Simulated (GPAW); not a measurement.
The system is CdTe.

```
Te Cd
1.0
     0.00000    3.20500    3.20500
     3.20500    0.00000    3.20500
     3.20500    3.20500    0.00000
Te Cd
1 1
Direct
  0.75000 0.75000 0.75000
  0.00000 0.00000 0.00000
```

| Quantity | Value |
| --- | --- |
| Program | GPAW 26.7.0 |
| Task | relaxation of cell and atoms |
| Functional | RPBE |
| Dispersion | D4 |
| Potentials or basis | the program's PAW data sets (release 1.2.1) made for this functional |
| Cutoff | 600 eV |
| Basis | pw |
| k mesh | 7 × 7 × 7 |
| Occupations | fermi-dirac, width 0.05 eV |
| Spin | no spin polarisation |

At the start: pressure 1.7 GPa; volume 32.92 Å³/atom.

Task: Where does the relaxation end?

Result: Over 4 steps the energy falls by 7.1 meV/atom and the volume is 34.27 Å³/atom (+4.1 %); space group F-43m (No. 216, to 0.05 Å).

The path:
| step | energy change (eV) | largest force (eV/Å) | pressure (GPa) | volume (Å³) |
| --- | --- | --- | --- | --- |
| 1 | 0.0000 | 0.0000 | 1.73 | 65.84 |
| 2 | -0.0049 | 0.0000 | 1.37 | 66.35 |
| 3 | -0.0142 | 0.0000 | 0.07 | 68.42 |
| 4 | -0.0142 | 0.0000 | 0.00 | 68.54 |

Final structure:
```
Te Cd
1.0
     0.00001    3.24819    3.24819
     3.24819    0.00001    3.24819
     3.24819    3.24819    0.00001
Te Cd
1 1
Direct
  0.75000 0.75000 0.75000
  0.00000 0.00000 0.00000
```

Caveat: the real-space grid changes only in steps as the cell moves.

The RPBE+D4 cell relaxation behind this (2 atoms in its input) took 95 s on one thread of Arm Neoverse V2. The host was shared with other jobs, which can slow a run.
